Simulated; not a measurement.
# WSeS (P3m1): a single-point run

The task is a single-point run on WSeS (P3m1). The structure is shown as the input types it.

Computed with an electronic-structure code (DFT PBE, scalar-relativistic, plane waves, PAW, unless a step's input says otherwise).

3 further runs of the same task are left out: 1 for a known fault of the program, 1 that didn't finish, 1 set aside as unsound or not needed. Runs told in other sessions of the task aren't counted.

## 1. The starting structure

The structure is trigonal, space group P3m1 (No. 156). The conventional cell has a = 3.251 Å, b = 3.251 Å, c = 23.133 Å, α = 90.00°, β = 90.00°, γ = 120.00°. S (site symmetry 3m) is surrounded by 3 W at 2.43 Å. Around Se (site symmetry 3m) lie 3 W at 2.54 Å. Around W (site symmetry 3m) lie 6 S at 2.43 Å. W (site symmetry 3m) is surrounded by 6 Se at 2.54 Å.

Coordinates:

```cif
data_structure
_symmetry_space_group_name_H-M 'P3m1'
_symmetry_Int_Tables_number 156
_cell_length_a 3.2511
_cell_length_b 3.2511
_cell_length_c 23.1327
_cell_angle_alpha 90.000
_cell_angle_beta 90.000
_cell_angle_gamma 120.000
_cell_volume 211.75
loop_
_atom_site_label
_atom_site_type_symbol
_atom_site_symmetry_multiplicity
_atom_site_Wyckoff_symbol
_atom_site_fract_x
_atom_site_fract_y
_atom_site_fract_z
_atom_site_occupancy
S1 S 1 b 0.33333 0.66667 0.07138 1
S2 S 1 b 0.33333 0.66667 0.20533 1
Se1 Se 1 a 0.00000 0.00000 0.53719 1
Se2 Se 1 a 0.00000 0.00000 0.38983 1
W1 W 1 a 0.00000 0.00000 0.13835 1
W2 W 1 b 0.33333 0.66667 0.46352 1
```

## 2. Input and run

input.yaml

```yaml
crystal:
  lattice:
    - [3.251140729485, 2.886752099504e-11, 0.0]
    - [-1.625570364768, 2.815570462998, 0.0]
    - [0.0, 0.0, 23.1327153052]
  atoms:
    - { symbol: S, position: [0.3333333333333, 0.6666666666667, 0.0713768428] }
    - { symbol: S, position: [0.3333333333333, 0.6666666666667, 0.2053336582] }
    - { symbol: Se, position: [0.0, -3.700743415525e-17, 0.5371934984] }
    - { symbol: Se, position: [0.0, -3.700743415525e-17, 0.3898324108] }
    - { symbol: W, position: [0.0, -3.700743415525e-17, 0.1383519916], spin: 2.0 }
    - { symbol: W, position: [0.3333333333333, 0.6666666666667, 0.4635155882], spin: 2.0 }
basis:
  ecutwfc: 420
  ecutrho_ratio: 4
kpoints:
  mp_grid: { grid: [10, 10, 2] }
hamiltonian:
  xc: pbe
scf:
  occupations: { method: gaussian, width: 0.05 }
  max_iter: 60
output:
  forces: true
  stress: true
magnetization:
  spin_polarized: true
  initial_magnetization: 1
```

Started as:

```sh
> dft run input.yaml --threads 4 --pin off --max-ram 7168MiB --backend cpu --events-out ev --progress --plain --runs-dir out
```

What happens when this is run?

The program finished normally, with warnings (seeded moment not kept). Its log warns: «the starting moments were not kept: the SCF closed with an absolute magnetisation of 1.4e-5 μB, where they sum to 7 μB in size (6 sites) ...»

In the input, magnetization.initial_magnetization is 1. A typed moment is only a start; here the run ends at the energy of the run without it (within 1 meV an atom), so the result stands.

No remedy is needed.

Timing: of two timed runs behind this (inputs of 6 atoms), the shorter took 14 s of wall time and the longer 94 s, on 4 threads of Intel Xeon Platinum 8259CL (Skylake/Cascade Lake). The hosts were shared, so the times are rough. The program was a development build.
